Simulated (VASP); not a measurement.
Runs of VASP 6.6.1 on ScGa3. The structure is cubic, space group Pm-3m (No. 221). The conventional cell has a = 4.095 Å, b = 4.095 Å, c = 4.095 Å, α = 90.00°, β = 90.00°, γ = 90.00°. Ga (site symmetry 4/mmm) has 8 Ga at 2.90 Å and 4 Sc at 2.90 Å as nearest neighbours. Sc (site symmetry m-3m) has 12 Ga at 2.90 Å as nearest neighbours. 

| task | level | cell | cutoff (eV) | smearing | gap on the mesh (eV) | pressure (GPa) | relaxed volume (Å³/atom) |
| --- | --- | --- | --- | --- | --- | --- | --- |
| relaxation of cell and atoms | PBE+rVV10 | relaxed | 600 | fermi-dirac 0.05 eV | none | 0.0 | 17.23 |
| relaxation of cell and atoms | PBEsol+D3(BJ) | relaxed | 600 | fermi-dirac 0.05 eV | none | -0.1 | (b) |
| single point | PBE | as given | 520 | gaussian 0.026 eV | none | 1.4 | - |
| relaxation of cell and atoms | PBE+TS | relaxed | 600 | fermi-dirac 0.05 eV | none | 0.1 | (c) |
| relaxation of cell and atoms | PBE+D3 | relaxed | 600 | fermi-dirac 0.05 eV | none | 0.0 | 16.82 |
| relaxation of cell and atoms | PBE+D4 | relaxed | 600 | fermi-dirac 0.05 eV | none | 0.0 | 16.53 |
| relaxation of cell and atoms | PBE+D3(BJ) | relaxed | 600 | fermi-dirac 0.05 eV | none | 0.0 | (a) |
| relaxation of cell and atoms | PBEsol+D3 | relaxed | 600 | fermi-dirac 0.05 eV | none | 0.0 | 16.01 |

Alike in all rows: potentials or basis VASP PAW PBE potentials, release 64 (Ga_d, Sc_sv); no spin polarisation; k mesh 7 × 7 × 7.

Q: Estimate the missing entries.

A: (a) 16.64; (b) 15.81; (c) 15.60.

Caveats: pairwise dispersion overbinds metals, which lowers pressure and volume (some runs); the PAW data sets were made with another functional, which shifts forces and pressure a little (some runs); atom-pairwise D2, TS and ULG terms overbind metals (some runs).

A k mesh can miss the band edges, and the runs leave out spin-orbit coupling on Ga.

A gap of «none» marks a metal or a gap under the smearing width.

Timing: 8 timed runs behind this (inputs of 4 atoms) needed 56 s to 3.1 min of wall time each (median 2 min), on one MPI rank of Intel Xeon Platinum 8488C (Sapphire Rapids). For example: PBE single point, 56 s; PBE+D3(BJ) cell relaxation, 96 s; PBE+D4 cell relaxation, 1.8 min; PBEsol+D3 cell relaxation, 1.8 min; PBEsol+D3(BJ) cell relaxation, 2.2 min; PBE+D3 cell relaxation, 2.6 min. Launch command: `mpirun -np 1 vasp_std > vasp.out`. This isn't a like-for-like benchmark. The hosts were shared with other jobs, which can slow a run.
